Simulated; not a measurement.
The system is CrBr2.

```xyz
3
Lattice="3.7447 -1.8311 0.0000 3.7447 1.8311 0.0000 -0.7268 0.0000 6.4659" Properties=species:S:1:pos:R:3 pbc="T T T"
Br    2.0956    0.0000    4.9579
Br    4.6669    0.0000    1.5080
Cr    0.0000    0.0000    0.0000
```

The cell is a database's computed one.

| Quantity | Value |
| --- | --- |
| Program | unnamed code |
| Task | single point |
| Functional | PBE |
| Potentials or basis | all-electron LAPW, scalar-relativistic |
| Cutoff | 272 eV (chosen from the basis error) |
| Basis error allowed | 0.001 eV/atom |
| k mesh | 8 × 8 × 4 |
| Occupations | fermi-dirac, width 0.05 eV |
| Spin | collinear spin, ferromagnetic start |
| Starting moments | [0.0, 0.0, 3.0] μB |

On this cell: pressure -0.2 GPa; largest force 0.138 eV/Å; net moment 4.00 μB per cell; site moments Br -0.01; Cr +3.69 μB; band gap on the k mesh 0.55 eV, indirect (least direct gap 0.74 eV).

The same run follows on a disturbed copy (atoms moved at random, drawn with an rms of 0.05 Å):

```
CELL_PARAMETERS angstrom
3.74467 -1.83106 0.00000
3.74467 1.83106 0.00000
-0.72685 0.00000 6.46595
ATOMIC_POSITIONS crystal
Br 0.34739 0.34846 0.76629
Br 0.66592 0.64350 0.23111
Cr 0.00809 0.98737 0.99703
```

Task: What changes?

Result: The energy moves by +4.7 meV/atom; pressure -0.6 GPa; largest force 0.357 eV/Å; net moment 4.00 μB per cell; site moments Br -0.01, -0.02; Cr +3.68 μB; band gap on the k mesh 0.49 eV, indirect (least direct gap 0.65 eV).

Forces in eV/Å, atoms in the order of the input:
```
Br   0.088 -0.158  0.134
Br  -0.189  0.020 -0.303
Cr   0.101  0.139  0.169
```

Stress tensor (GPa, compression positive):
```
-0.43  0.23 -0.70
 0.23 -0.82  0.46
-0.70  0.46 -0.60
```

Caveats: this functional lacks dispersion, which binds the layers, so the pressure and a relaxed spacing across them are unreliable (some runs).

A k mesh can miss the band edges.

Time and hardware: of two timed runs behind this (PBE single point; inputs of 3 atoms), the shorter took 30 s of wall time and the longer 1.8 min, on 4 threads of Arm Neoverse V2. Launch command: `dft run input.yaml --threads 4 --pin off --max-ram 12288MiB --backend cpu --events-out ev --progress --plain --runs-dir out`. The hosts were shared, so the times are rough. The program was a development build.
